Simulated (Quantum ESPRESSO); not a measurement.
Wanted: the native input for a Quantum ESPRESSO 7.5 run.

* Task: real-space fields
* Functional: SOGGA
* Dispersion: D2
* Potentials or basis: SG15 PBE 1.2
* Cutoff: 1020 eV
* Density cutoff: 4082 eV
* k mesh: 6 × 6 × 6
* Occupations: gaussian, width 0.136 eV
* Spin: no spin polarisation
* Mixing beta: 0.5
* Most SCF iterations: 120
* SCF threshold: 4e-10 Ry

Crystal: CsI.

```
CELL_PARAMETERS angstrom
0.14712 3.77669 3.74740
4.08475 0.04893 3.84559
4.17844 3.96857 -0.04476
ATOMIC_POSITIONS crystal
Cs 0.96344 0.02823 0.99741
I 0.53656 0.47177 0.50259
```

The cell comes from a database or a generator and needn't be the stable form of this composition.

These files were run (other wordings do the same):

pw.in

```
&CONTROL
  calculation = 'scf'
  prefix = 'pwscf'
  outdir = './tmp'
  pseudo_dir = './pseudo'
  tprnfor = .true.
  tstress = .true.
  disk_io = 'low'
/
&SYSTEM
  ibrav = 0
  nat = 2
  ntyp = 2
  ecutwfc = 75
  nbnd = 20
  input_dft = 'XC-000I-000I-150L-130L-000I-000I'
  occupations = 'smearing'
  smearing = 'gaussian'
  degauss = 0.00999582
  vdw_corr = 'grimme-d2'
/
&ELECTRONS
  conv_thr = 4d-10
  electron_maxstep = 120
  mixing_beta = 0.5
/
ATOMIC_SPECIES
Cs   132.9055 Cs_ONCV_PBE-1.2.upf
I    126.9045 I_ONCV_PBE-1.2.upf
CELL_PARAMETERS angstrom
   0.1471188800    3.7766923800    3.7474009200
   4.0847542300    0.0489315800    3.8455882300
   4.1784427100    3.9685681600   -0.0447569100
ATOMIC_POSITIONS crystal
Cs     0.9634433000    0.0282338100    0.9974062900
I      0.5365567000    0.4717661900    0.5025937100
K_POINTS automatic
6 6 6 0 0 0
```

pp_density.in

```
&INPUTPP
  prefix = 'pwscf'
  outdir = './tmp'
  filplot = 'density.dat'
  plot_num = 0
/
&PLOT
  nfile = 1
  filepp(1) = 'density.dat'
  iflag = 3
  output_format = 6
  fileout = 'density.cube'
/
```

pp_potential.in

```
&INPUTPP
  prefix = 'pwscf'
  outdir = './tmp'
  filplot = 'potential.dat'
  plot_num = 11
/
&PLOT
  nfile = 1
  filepp(1) = 'potential.dat'
  iflag = 3
  output_format = 6
  fileout = 'potential.cube'
/
```

pp_elf.in

```
&INPUTPP
  prefix = 'pwscf'
  outdir = './tmp'
  filplot = 'elf.dat'
  plot_num = 8
/
&PLOT
  nfile = 1
  filepp(1) = 'elf.dat'
  iflag = 3
  output_format = 6
  fileout = 'elf.cube'
/
```

pp_potential_ks.in

```
&INPUTPP
  prefix = 'pwscf'
  outdir = './tmp'
  filplot = 'potential_ks.dat'
  plot_num = 1
/
&PLOT
  nfile = 1
  filepp(1) = 'potential_ks.dat'
  iflag = 3
  output_format = 6
  fileout = 'potential_ks.cube'
/
```

Potentials or basis: SG15 PBE 1.2.

Command:

```bash
$ OMP_NUM_THREADS=1 pw.x -in pw.in > pw.out
$ OMP_NUM_THREADS=1 pp.x -in pp_density.in > pp_density.out
$ OMP_NUM_THREADS=1 pp.x -in pp_potential.in > pp_potential.out
$ OMP_NUM_THREADS=1 pp.x -in pp_elf.in > pp_elf.out
$ OMP_NUM_THREADS=1 pp.x -in pp_potential_ks.in > pp_potential_ks.out
```

It gave:

```
Pressure               : -2.5 GPa
Largest force          : 0.669 eV/Å
Band gap on the k mesh : 3.78 eV, direct
```

Caveat: D2 keeps the scale fitted for PBE; the potentials were made for another functional, which shifts forces and pressure; SOGGA exchange is joined with the correlation of PBE here; spin-orbit coupling is left out, which moves the levels of the heavy elements.

Wall time 3.9 min on 1 thread of AMD EPYC 7R43 64-Core Processor (Zen 3) (shared host), peak memory 0.41 GiB.
